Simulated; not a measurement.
# Ir (Fm-3m): settings compared

The runs below take Ir through band structure, with BLYP, PBE.

All numbers are computed with an electronic-structure code; they aren't measurements. Logs are shortened: lines on timing, memory, paths and dates and some standing lists are left out, and cuts for length are marked.

### 1 Starting point

Symmetry: Fm-3m, No. 225, cubic system. Conventional cell: a = 3.831 Å, b = 3.831 Å, c = 3.831 Å, α = 90.00°, β = 90.00°, γ = 90.00°. Ir (site symmetry m-3m) is surrounded by 12 Ir at 2.71 Å.

### 2 Band structure, BLYP

input.yaml

```yaml
crystal:
  lattice:
    - [0.0, 1.9156, 1.9156]
    - [1.9156, 0.0, 1.9156]
    - [1.9156, 1.9156, 0.0]
  atoms:
    - { symbol: Ir, position: [0.0, 0.0, 0.0] }
kpoints:
  mp_grid: { grid: [12, 12, 12] }
  band_path:
    path:
      - [0.0, 0.0, 0.0]
      - [0.5, 0.0, 0.5]
      - [0.5, 0.25, 0.75]
      - [0.375, 0.375, 0.75]
      - [0.0, 0.0, 0.0]
      - [0.5, 0.5, 0.5]
      - [0.625, 0.25, 0.625]
      - [0.5, 0.25, 0.75]
    npoints: 8
scf:
  occupations: { method: fermi_dirac, width: 0.05 }
hamiltonian:
  xc: blyp
  pseudopotentials: { kind: all_electron, lapw: { basis_error: 0.001 } }
output:
  forces: true
  stress: true
  eigenvalues: true
```

Potentials or basis: all-electron LAPW, scalar-relativistic.

Launch:

```console
dft run input.yaml --threads 1 --pin off --max-ram 3072MiB --backend cpu --events-out ev --progress --plain --runs-dir out
```

What it wrote:

```text
Warning: RAYON_NUM_THREADS=1 ignored (pool sized by the plan → 1); use --threads N
LAPW: plane waves up to 8.637 Å⁻¹, error target 1.0e-3 eV per atom; small_component_spin mean_spin; Ir in spheres of 1.355 Å, 41 of its electrons in bands, Dirac shells [] (how accurate: hamiltonian.pseudopotentials.lapw.basis_error, Limitations)
Engine: dft, aarch64-unknown-linux-gnu
Pseudopotentials: kind: all_electron
Pseudopotential: Ir, LAPW, valence charge 41, lapw/all_electron/scalar/gaussian/Ir, Koelling and Harmon's equation, gaussian nucleus
Functional definition: BLYP
  parameter beta = 0.0042
  parameter a = 0.04918
  parameter b = 0.132
  parameter c = 0.2533
  parameter d = 0.349
  exchange = b88_x(beta = beta)
  correlation = lyp_c(a = a, b = b, c = c, d = d)
Crystal: 1 atoms, lattice volume = 14.059 Å³
Basis set: ecut = 284.22062837054244 eV, 169 PW (Γ), exchange–correlation at level 2
Bands: 25, of which v1, the nominal top of the filled ones, is band 21 counted from 1 (20 counted from 0)
Symmetry: 48 space group operations
Space group: Fm-3m (ITA 225), of the structure as read, at distance tolerance 2.4e-5 Å
k-points: 72 of 1728
Non-local potential: Ir, projectors of the file, none
Initial density: superposition of atomic densities (chi_scale 0.1, normalization cell)
Initial wavefunctions: plane waves of lowest kinetic energy (no species holds an atomic orbital)
Functional: x = b88, c = lyp
iter 1 solved again at ethr=1.31e-5 eV; its pass at ethr=1.00e-1 eV (dr2=5.39e-3 eV) is discarded
SCF iter   1: F=—  HF=-485051.347546 eV  |F-HF|=—  |Δ(HF+E_count)|=         —  Δρ=1.11e-2  dr2=5.49e-3  ethr=1.31e-5  ⟨swp⟩=3.8  Hψ=12028  notcnv=0
preconditioner: auto → none  [metal: Δε(μ)=0.138 eV  Ē_g=14.361 eV  σ=0.050 eV  W_gap=0.45  n_scr=8 (ndim 8)  ℏωp=29.7 eV  f_vac=0.000  D(μ)=0.54/eV (n_scr^D=0)  sad-step TF]
SCF iter   2: F=—  HF=-485051.324256 eV  |F-HF|=—  |Δ(HF+E_count)|=   2.33e-2  Δρ=5.29e-3  dr2=1.97e-3  ethr=1.31e-5  ⟨swp⟩=3.0  Hψ=5667  notcnv=0
SCF iter   3: F=—  HF=-485051.324845 eV  |F-HF|=—  |Δ(HF+E_count)|=   5.88e-4  Δρ=3.01e-3  dr2=5.84e-4  ethr=4.82e-6  ⟨swp⟩=2.4  Hψ=5261  notcnv=0
iter 4 solved again at ethr=9.14e-8 eV; its pass at ethr=1.43e-6 eV (dr2=3.75e-5 eV) is discarded
SCF iter   4: F=—  HF=-485051.325663 eV  |F-HF|=—  |Δ(HF+E_count)|=         —  Δρ=7.30e-4  dr2=3.75e-5  ethr=9.14e-8  ⟨swp⟩=2.0  Hψ=9153  notcnv=0
the basis was enlarged: its passes take 461.3 KiB over the memory plan, 1 of 1 planned eigensolver slots
SCF iter   5: F=—  HF=-485051.325710 eV  |F-HF|=—  |Δ(HF+E_count)|=   4.76e-5  Δρ=1.11e-4  dr2=7.81e-7  ethr=9.14e-8  ⟨swp⟩=3.0  Hψ=5520  notcnv=0
SCF iter   6: F=-485051.325712 eV  HF=-485051.325712 eV  |F-HF|=8.50e-9  |Δ(HF+E_count)|=   1.59e-6  Δρ=7.27e-6  dr2=2.18e-9  ethr=1.90e-9  ⟨swp⟩=3.0  Hψ=5567  notcnv=0
SCF 1 converged in 6 iterations: F = -485051.325712 eV  dr2 = 2.18e-9
NSCF: frozen V_eff on 57 k-points
SCF converged after 6 iterations
Free energy (F): -485051.325712 eV
Harris-Foulkes:  -485051.325712 eV  (|F-HF|=8.50e-9)
Internal energy: -485051.321077 eV  (E = F + TS)
E sigma→0 (E₀):  -485051.323395 eV
Entropy (-TS):   -0.004634 eV (-4.634 meV/atom)
Fermi energy:    32.767652 eV
--- Per-component energies (eV) ---
  E_band       = -2829.954834
  E_kinetic    = 548885.258688
  E_xc         = -9501.753472
  E_electrostatic = -1024434.826293  (all electrons and nuclei)
  E_smearing   = -0.004634  (= −TS)
  E_closure    = 0.000000  (closes the sum)
  E_atoms      = -485043.657301  (free atoms, spherical and without spin; not in F)
  Σ components = -485051.325712   (vs F -485051.325712, Δ=0.00e0)
  Basis errors (estimates in eV, not in F): energy 2.4e-4 per atom: plane waves 2.0e-4 (1.0e-4 summed), levels above the bands 1.2e-162, relativity 2.9e-7, radial functions 4.1e-5, core shells 4.3e-7; eigenvalues (radial functions only) 2.7e-6; not estimated: angular momenta, meshes, grids; target (lapw.basis_error) 1.0e-3; muffin-tin radii Ir 1.355 Å
--- Forces (eV/Å), atoms counted from 1 ---
  atom   1  Ir    -0.00000000     0.00000000     0.00000000
  max |Σ_I F_I| component: 6.78e-32 eV/Å
--- Stress (GPa, compression-positive) ---
       28.736279       0.000000       0.000000
        0.000000      28.736279      -0.000000
        0.000000      -0.000000      28.736279
  P = ⅓ Tr σ = 28.7363 GPa (287.363 kbar)
--- Band table (eV; the first three rows and the last of 72) ---
  k-point 0: bands = ["-252.5613", "-252.5613", "-252.5613", "-252.5242", "-252.5242", "-60.1289", "-24.3269", "-24.2896", "-24.2896", "-24.2896", "-24.2769", "-24.2769", "-24.2769", "-16.5895", "-16.5895", "-16.5895", "21.7711", "28.8284", "28.8284", "28.8284", "31.5119", "31.5119", "46.6823", "52.1003", "52.1003"]
  k-point 1: bands = ["-252.5613", "-252.5613", "-252.5613", "-252.5242", "-252.5242", "-60.1244", "-24.3265", "-24.2902", "-24.2902", "-24.2896", "-24.2769", "-24.2766", "-24.2766", "-16.6457", "-16.5972", "-16.5972", "22.0816", "28.6736", "28.9587", "28.9587", "31.4313", "31.4313", "47.2099", "50.8806", "52.6177"]
  k-point 2: bands = ["-252.5613", "-252.5613", "-252.5613", "-252.5242", "-252.5242", "-60.1120", "-24.3255", "-24.2920", "-24.2920", "-24.2895", "-24.2771", "-24.2758", "-24.2758", "-16.7976", "-16.6182", "-16.6182", "22.9285", "28.3708", "29.2229", "29.2229", "31.3564", "31.3564", "48.3180", "48.9454", "54.0790"]
  k-point 71: bands = ["-252.5613", "-252.5613", "-252.5613", "-252.5242", "-252.5242", "-60.0384", "-24.3193", "-24.2985", "-24.2985", "-24.2963", "-24.2735", "-24.2735", "-24.2731", "-17.1234", "-17.1234", "-16.8974", "26.5341", "27.9095", "27.9095", "30.9204", "34.2417", "40.9400", "41.9935", "41.9935", "46.3751"]
```

It took 9.8 s on 1 thread of Arm Neoverse V2, shared host; peak memory 0.29 GiB.

Results:

```
Free energy             : -485051.3257 eV
Pressure                : 28.7 GPa
Band gap along the path : none (metal or under the smearing width)
```

Levels at the corners of the path, in eV from the Fermi level:
| point | band 17 | band 18 | band 19 | band 20 | band 21 | band 22 | band 23 | band 24 |
| --- | --- | --- | --- | --- | --- | --- | --- | --- |
| Γ | -11.00 | -3.94 | -3.94 | -3.94 | -1.26 | -1.26 | 13.91 | 19.33 |
| X | -7.90 | -7.36 | 0.83 | 1.47 | 1.47 | 1.93 | 10.57 | 11.67 |
| W | -6.23 | -4.86 | -4.86 | -1.85 | 1.47 | 8.17 | 9.23 | 9.23 |
| K | -6.96 | -5.96 | -2.84 | -0.93 | 0.59 | 6.34 | 7.89 | 11.68 |
| Γ | -11.00 | -3.94 | -3.94 | -3.94 | -1.26 | -1.26 | 13.91 | 19.33 |
| L | -8.09 | -4.05 | -4.05 | -0.47 | 0.87 | 0.87 | 7.32 | 13.61 |
| U | -6.96 | -5.96 | -2.84 | -0.93 | 0.59 | 6.34 | 7.89 | 11.68 |
| W | -6.23 | -4.86 | -4.86 | -1.85 | 1.47 | 8.17 | 9.23 | 9.23 |

Caveat: the pressure on the cell as given is tens of GPa; spin-orbit coupling is left out, which moves the levels of the heavy elements.

### 3 Band structure, PBE, spin-orbit coupling, no magnetisation

Changes to input.yaml since step 2:

```diff
@@ -8,3 +8,3 @@
 kpoints:
-  mp_grid: { grid: [12, 12, 12] }
+  mp_grid: { grid: [9, 9, 9] }
   band_path:
@@ -23,4 +23,7 @@
 hamiltonian:
-  xc: blyp
+  xc: pbe
   pseudopotentials: { kind: all_electron, lapw: { basis_error: 0.001 } }
+magnetization:
+  noncollinear: true
+  spin_orbit: true
 output:
```

Potentials or basis: all-electron LAPW, relativistic spinors.

Launch:

```console
dft run input.yaml --threads 1 --pin off --max-ram 3072MiB --backend cpu --events-out ev --progress --plain --runs-dir out
```

What it wrote:

```text
Warning: RAYON_NUM_THREADS=1 ignored (pool sized by the plan → 1); use --threads N
LAPW: plane waves up to 8.640 Å⁻¹, error target 1.0e-3 eV per atom; Dirac's equation on spinors; Ir in spheres of 1.355 Å, 41 of its electrons in bands (how accurate: hamiltonian.pseudopotentials.lapw.basis_error, Limitations)
Engine: dft, aarch64-unknown-linux-gnu
Pseudopotentials: kind: all_electron
Pseudopotential: Ir, LAPW, valence charge 41, lapw/all_electron/dirac/gaussian/Ir, Dirac's equation, gaussian nucleus
Functional definition: PBE
  parameter kappa = 0.804
[... 46 lines left out ...]
--- Forces (eV/Å), atoms counted from 1 ---
  atom   1  Ir     0.00000000     0.00000000     0.00000000
  max |Σ_I F_I| component: 1.47e-29 eV/Å
--- Stress (GPa, compression-positive) ---
       11.617912      -0.000000      -0.000000
       -0.000000      11.617912      -0.000000
       -0.000000      -0.000000      11.617912
  P = ⅓ Tr σ = 11.6179 GPa (116.179 kbar)
--- Band table (eV; the first three rows and the last of 35) ---
  k-point 0: bands = ["-262.2957", "-262.2957", "-262.2957", "-262.2957", "-246.6662", "-246.6662", "-246.6439", "-246.6439", "-246.6439", "-246.6439", "-60.4625", "-60.4625", "-27.1163", "-27.1163", "-26.4139", "-26.4139", "-26.3901", "-26.3901", "-26.3901", "-26.3901", "-23.3008", "-23.3008", "-23.2747", "-23.2747", "-23.2747", "-23.2747", "-23.2672", "-23.2672", "-13.3588", "-13.3588", "-13.3588", "-13.3588", "21.0662", "21.0662", "27.9765", "27.9765", "27.9765", "27.9765", "28.8069", "28.8069", "31.1899", "31.1899", "31.1899", "31.1899", "45.8222", "45.8222", "50.9522", "50.9522", "51.4898", "51.4898"]
  k-point 1: bands = ["-262.2957", "-262.2957", "-262.2957", "-262.2957", "-246.6662", "-246.6662", "-246.6439", "-246.6439", "-246.6439", "-246.6439", "-60.4544", "-60.4544", "-27.1388", "-27.1388", "-26.4141", "-26.4141", "-26.3902", "-26.3902", "-26.3901", "-26.3901", "-23.3007", "-23.3007", "-23.2752", "-23.2752", "-23.2750", "-23.2750", "-23.2669", "-23.2669", "-13.4484", "-13.4484", "-13.3755", "-13.3755", "21.6061", "21.6061", "27.8521", "27.8521", "28.1250", "28.1250", "28.9409", "28.9409", "30.9818", "30.9818", "31.1435", "31.1435", "46.7364", "46.7364", "49.3235", "49.3235", "52.0580", "52.0580"]
  k-point 2: bands = ["-262.2957", "-262.2957", "-262.2957", "-262.2957", "-246.6662", "-246.6662", "-246.6439", "-246.6439", "-246.6439", "-246.6439", "-60.4341", "-60.4341", "-27.1959", "-27.1959", "-26.4143", "-26.4143", "-26.3906", "-26.3906", "-26.3900", "-26.3900", "-23.3006", "-23.3006", "-23.2764", "-23.2764", "-23.2756", "-23.2756", "-23.2660", "-23.2660", "-13.6698", "-13.6698", "-13.4176", "-13.4176", "22.9356", "22.9356", "27.6283", "27.6283", "28.2556", "28.2556", "29.2710", "29.2710", "30.8972", "30.8972", "31.4181", "31.4181", "46.3561", "46.3561", "48.4760", "48.4760", "54.2949", "54.2949"]
  k-point 34: bands = ["-262.2957", "-262.2957", "-262.2957", "-262.2957", "-246.6662", "-246.6662", "-246.6439", "-246.6439", "-246.6439", "-246.6439", "-60.3725", "-60.3725", "-27.3636", "-27.3636", "-26.4152", "-26.4152", "-26.3908", "-26.3908", "-26.3905", "-26.3905", "-23.2999", "-23.2999", "-23.2794", "-23.2794", "-23.2783", "-23.2783", "-23.2632", "-23.2632", "-14.0391", "-14.0391", "-13.8168", "-13.8168", "25.9123", "25.9123", "26.7767", "26.7767", "27.5811", "27.5811", "30.6994", "30.6994", "33.4886", "33.4886", "38.8056", "38.8056", "41.5252", "41.5252", "42.5871", "42.5871", "46.2801", "46.2801"]
```

Run time: 61 s. Hardware: 1 thread of Arm Neoverse V2, shared host; peak memory 0.47 GiB.

Results:

- Free energy: -485857.2366 eV
- Pressure: 11.6 GPa
- Band gap along the path: none (metal or under the smearing width)

Levels at the corners of the path, in eV from the Fermi level:
```csv
point,band 38,band 39,band 40,band 41,band 42,band 43
Γ,-4.28,-3.45,-3.45,-1.06,-1.06,-1.06
X,0.74,1.19,1.19,1.40,1.40,2.08
W,-4.98,-1.76,-1.76,1.56,1.56,8.20
K,-3.04,-0.89,-0.89,0.72,0.72,6.21
Γ,-4.28,-3.45,-3.45,-1.06,-1.06,-1.06
L,-3.63,-0.94,-0.94,0.67,0.67,1.26
U,-3.04,-0.89,-0.89,0.72,0.72,6.21
W,-4.98,-1.76,-1.76,1.56,1.56,8.20
```

Caveat: the k mesh is thin for a metal, which can move the energy by tens of meV per atom.
